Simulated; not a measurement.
Na2H2Pd: what changed settings do

The reference input for the program (plane-wave DFT with PAW):

```yaml
crystal:
  lattice:
    - [-1.762890262, 1.762890262, 5.6268466926]
    - [1.762890262, -1.762890262, 5.6268466926]
    - [1.762890262, 1.762890262, -5.6268466926]
  atoms:
    - { symbol: Na, position: [0.64034915, 0.64034915, 0.0] }
    - { symbol: Na, position: [0.35965085, 0.35965085, 0.0] }
    - { symbol: H, position: [0.85014349, 0.85014349, 0.0] }
    - { symbol: H, position: [0.14985651, 0.14985651, 0.0] }
    - { symbol: Pd, position: [0.0, 0.0, 0.0] }
basis:
  ecutwfc: 420
kpoints:
  mp_grid: { grid: [6, 6, 6] }
hamiltonian:
  xc: pbe
scf:
  occupations: { method: gaussian, width: 0.1 }
output:
  forces: true
  stress: true
  eigenvalues: true
```

Command:

```bash
dft run input.yaml --threads 1 --pin off --max-ram 1331MiB --backend cpu --events-out ev --progress --plain --runs-dir out
```

The run converges in 6 SCF iterations on 30 irreducible k-points: pressure 1.68 GPa, largest force 0.059 eV/Å, no gap.

These settings were drawn at random to show what each does; none of the numbers is a converged property of the crystal. Each trial's input is given as a difference from the reference's; energies are extrapolated to zero smearing where there is one, and pressure is positive in compression.

Problem. Trial 1 (volume scaled):

```diff
 crystal:
   lattice:
-    - [-1.762890262, 1.762890262, 5.6268466926]
-    - [1.762890262, -1.762890262, 5.6268466926]
-    - [1.762890262, 1.762890262, -5.6268466926]
+    - [-1.8628845801, 1.8628845801, 5.9460115949]
+    - [1.8628845801, -1.8628845801, 5.9460115949]
+    - [1.8628845801, 1.8628845801, -5.9460115949]
-basis:
-  ecutwfc: 420
+basis: {}
 kpoints:
-  mp_grid: { grid: [6, 6, 6] }
+  mp_grid: { grid: [4, 2, 6] }
 scf:
-  occupations: { method: gaussian, width: 0.1 }
+  occupations: { method: fermi_dirac, width: "600 K" }
+  lower_state_search: "off"
```

How does this run end?

Solution. The run converges in 7 SCF iterations on 28 irreducible k-points: energy 23.8 meV per atom above the reference, pressure -3.99 GPa, largest force 0.643 eV/Å, no gap. It warns that the mesh lowers the symmetry.

Problem. Trial 2:

```diff
 basis:
-  ecutwfc: 420
+  ecutwfc: 260
 kpoints:
-  mp_grid: { grid: [6, 6, 6] }
+  mp_grid: { kspacing: 0.9 }
+  band_path: { path: [[0, 0, 0], [0.5, 0, 0], [0.5, 0.5, 0.5]], npoints: 8 }
 hamiltonian:
-  xc: pbe
+  xc: lda
 scf:
-  occupations: { method: gaussian, width: 0.1 }
+  occupations: { method: gaussian, width: 0.003 }
+  n_extra_bands: 12
```

How does this run end?

Solution. The run converges in 7 SCF iterations on 6 irreducible k-points: pressure -3.23 GPa, largest force 0.232 eV/Å, gap on the sampled k-points 2.12 eV (the reference is a metal, so it comes from the sampling or the changed settings). It warns that the cutoff lies under the recommended one, 420 eV for these potentials.

Problem. Trial 3:

```diff
 kpoints:
-  mp_grid: { grid: [6, 6, 6] }
+  mp_grid: { grid: [3, 4, 6] }
 scf:
+  convergence: { dr2_threshold: "1e-9 eV" }
```

What happens?

Solution. The run converges in 8 SCF iterations on 38 irreducible k-points: energy 1.22 meV per atom below the reference, pressure 1.59 GPa, largest force 0.053 eV/Å, no gap. It warns that the SCF threshold is loose for the stress; that the mesh lowers the symmetry.

Problem. Trial 4:

```diff
 crystal:
   atoms:
-    - { symbol: Pd, position: [0.0, 0.0, 0.0] }
+    - { symbol: Pd, position: [0.0, 0.0, 0.0], spin: 2.0 }
 basis:
+  precision: f64
 kpoints:
-  mp_grid: { grid: [6, 6, 6] }
+  mp_grid: { grid: [3, 3, 2] }
 scf:
-  occupations: { method: gaussian, width: 0.1 }
+  occupations: { method: cold, width: "0.02 Ry" }
+  lower_state_search: "off"
 output:
+  populations: true
+magnetization:
+  spin_polarized: true
+  magnetic_field: 300
```

What happens?

Solution. The run converges in 17 SCF iterations on 8 irreducible k-points: pressure 1.65 GPa, largest force 0.066 eV/Å, no gap, cell moment 0.02 μB (in the typed magnetic field). It warns that the starting moments were lost; that the state wasn't tested for a lower one; that the mesh lowers the symmetry.

Problem. Trial 5 (origin moved):

```diff
 crystal:
   atoms:
-    - { symbol: Na, position: [0.64034915, 0.64034915, 0.0] }
-    - { symbol: Na, position: [0.35965085, 0.35965085, 0.0] }
-    - { symbol: H, position: [0.85014349, 0.85014349, 0.0] }
-    - { symbol: H, position: [0.14985651, 0.14985651, 0.0] }
-    - { symbol: Pd, position: [0.0, 0.0, 0.0] }
+    - { symbol: Na, position: [0.66034915, 1.23434915, 0.215] }
+    - { symbol: Na, position: [0.37965085, 0.95365085, 0.215] }
+    - { symbol: H, position: [0.87014349, 1.44414349, 0.215] }
+    - { symbol: H, position: [0.16985651, 0.74385651, 0.215] }
+    - { symbol: Pd, position: [0.02, 0.594, 0.215], spin: 0.5 }
-basis:
-  ecutwfc: 420
+basis: {}
 hamiltonian:
-  xc: pbe
+  xc: rpbe
 scf:
+  lower_state_search: "off"
 output:
+  populations: true
+magnetization:
+  spin_polarized: true
```

How does this run end?

Solution. The run converges in 16 SCF iterations on 30 irreducible k-points: pressure 3.69 GPa, largest force 0.114 eV/Å, no gap, cell moment 0.00 μB. It warns that the starting moments were lost. Forces of RPBE on these PAW sets can be off by 10 %.

Problem. Trial 6:

```diff
 basis:
-  ecutwfc: 420
+  ecutwfc: 510
 hamiltonian:
+  dispersion: none
```

What does the program give?

Solution. The run converges in 6 SCF iterations on 30 irreducible k-points: pressure 1.68 GPa, largest force 0.059 eV/Å, no gap.

Problem. Trial 7:

```diff
-basis:
-  ecutwfc: 420
+basis: {}
 kpoints:
-  mp_grid: { grid: [6, 6, 6] }
+  mp_grid: { grid: [2, 2, 2], shift: [0.25, 0.25, 0.25] }
 scf:
-  occupations: { method: gaussian, width: 0.1 }
+  occupations: { method: tetrahedron }
+  convergence: { dr2_threshold: "1e-9 eV" }
```

What does the program give?

Solution. The run converges in 8 SCF iterations on 2 irreducible k-points: energy 168 meV per atom below the reference, pressure -0.90 GPa, largest force 0.144 eV/Å, gap on the sampled k-points 4.05 eV (the reference is a metal, so it comes from the sampling or the changed settings). It warns that the printed bands weren't solved further after the SCF; that the SCF threshold is loose for the stress; that forces and stress under tetrahedra may miss the energy's slope.

Problem. Trial 8:

```diff
 crystal:
   atoms:
-    - { symbol: H, position: [0.85014349, 0.85014349, 0.0] }
+    - { symbol: H, position: [0.850143, 0.850143] }
 basis:
-  ecutwfc: 420
+  ecutwfc: "14 Ha"
 kpoints:
-  mp_grid: { grid: [6, 6, 6] }
+  mp_grid: { grid: [2, 2, 2] }
 hamiltonian:
-  xc: pbe
+  xc: blyp
 scf:
+  mixing: { algorithm: broyden, ndim: 1 }
+  max_iter: 30
+  convergence: { dr2_threshold: "1e-11 eV" }
```

What does the program give?

Solution. The program refuses the input:

```text
Error: YAML parse error: error: line 9 column 20: invalid length 2, expected an array of length 3
```

Next try, with these keys changed back:

```diff
 crystal:
   atoms:
-    - { symbol: H, position: [0.850143, 0.850143] }
+    - { symbol: H, position: [0.85014349, 0.85014349, 0.0] }
```

It warns that the cutoff lies under the recommended one, 420 eV for these potentials. The run stops unconverged after 30 SCF iterations:

```text
Error: did not converge after 30 iterations: dr2 = 3.75e-11 (threshold 1.00e-11), under the density mixer `broyden`; raise `scf.max_iter`, which need not help a stalled SCF, or adjust the mixing (`scf.mixing`) or, under a smearing, its width (`scf.occupations.width`, in either direction: another width is another result) …
```

Next try, with these keys changed back:

```diff
 scf:
-  max_iter: 30
-  convergence: { dr2_threshold: "1e-11 eV" }
+  max_iter: 51
```

The run converges in 15 SCF iterations on 4 irreducible k-points: pressure 5.40 GPa, largest force 0.197 eV/Å, no gap. It warns that the cutoff lies under the recommended one, 420 eV for these potentials. Forces of BLYP on these PAW sets can be off by 10 %.

Time and hardware: 10 of the runs behind this (inputs of 5 atoms; 1 unconverged or failed) lasted 1.3 to 20 s of wall time each (median 5.1 s), on one thread (processor not recorded). Of these: BLYP single point, 2.6 s; LDA single point, 2.9 s; PBE single point (6 runs), 1.3 to 7.2 s each; RPBE single point, 20 s. Each time covers all that its run computed. The program was a development build.
